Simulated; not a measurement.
**HgI2: computed DOS**

Space group Cmc2_1 (No. 36). a = 4.734 Å, b = 7.408 Å, c = 13.943 Å, α = 90.00°, β = 90.00°, γ = 90.00°
| atom | site | symmetry | x | y | z |
| --- | --- | --- | --- | --- | --- |
| Hg | 4a | m.. | 0.5000 | 0.8414 | 0.0039 |
| I | 4a | m.. | 0.5000 | 0.5894 | 0.1368 |
| I | 4a | m.. | 0.5000 | 0.0931 | 0.8711 |

The runs use the primitive cell with vectors (2.367, -3.704, 0.000), (2.367, 3.704, 0.000), (0.000, 0.000, 13.943) Å, to which the k mesh refers.

The cell is COD entry 1535615, as deposited and not checked against the literature; nothing was relaxed.

Spin–orbit coupling is left out, though it moves levels of the heavy atoms by tenths of an eV or more.

Theory: DFT, PBE, all-electron LAPW, scalar-relativistic.

The runs use a Γ-centred 6×6×2 k mesh, Fermi–Dirac smearing of 0.03 eV, basis error target 1 meV/atom, no spin polarisation.

Question: Which of the resolved shells contributes most in the top eV of the valence band?

Answer: I 5p, with 95 % of all states there; Hg 5d follows with 3 %.

Question: Where is the centre of the filled Hg 5d states between -13 eV and the top of the filled states?

Answer: -5.79 eV from the valence-band top.

Question: Tabulate the density of states.

Answer: States per eV and cell, averaged over 0.4 eV, from -5.8 to 3.2 eV, with energies (bin centres) from the valence-band top; empty bins are left out. The partial columns, the largest 4 alone, are projections on Löwdin-orthogonalised atomic shells (those that the program's projection atoms carry: the occupied ones and, for some elements, an empty d or f shell; other empty shells have no column), summed over atoms of an element. Weights on diffuse s and p shells depend on that basis and aren't pure angular character.
| E (eV) | total | I 5p | Hg 5d | Hg 6s | I 5s |
| --- | --- | --- | --- | --- | --- |
| -5.7 | 20.00 | 0.15 | 19.79 | 0.01 | 0.05 |
| -4.1 | 0.05 | 0.02 | 0.01 | 0.02 | 0.00 |
| -3.7 | 9.92 | 4.02 | 1.11 | 4.41 | 0.33 |
| -3.3 | 0.03 | 0.01 | 0.00 | 0.01 | 0.00 |
| -2.5 | 4.51 | 4.33 | 0.04 | 0.01 | 0.02 |
| -2.1 | 5.77 | 5.50 | 0.07 | 0.03 | 0.02 |
| -1.7 | 6.68 | 6.32 | 0.08 | 0.04 | 0.03 |
| -1.3 | 4.57 | 4.32 | 0.10 | 0.02 | 0.01 |
| -0.9 | 9.30 | 8.78 | 0.28 | 0.09 | 0.02 |
| -0.5 | 13.25 | 12.67 | 0.35 | 0.11 | 0.01 |
| -0.1 | 5.92 | 5.61 | 0.19 | 0.09 | 0.00 |
| 1.9 | 0.01 | 0.01 | 0.00 | 0.01 | 0.00 |
| 2.3 | 1.85 | 0.93 | 0.04 | 0.73 | 0.03 |
| 2.7 | 7.37 | 3.66 | 0.18 | 2.95 | 0.18 |
| 3.1 | 0.76 | 0.38 | 0.02 | 0.31 | 0.02 |

The run behind this (6 atoms in its input) took 6.5 min of wall time on 2 threads (processor not recorded). The program was a development build.
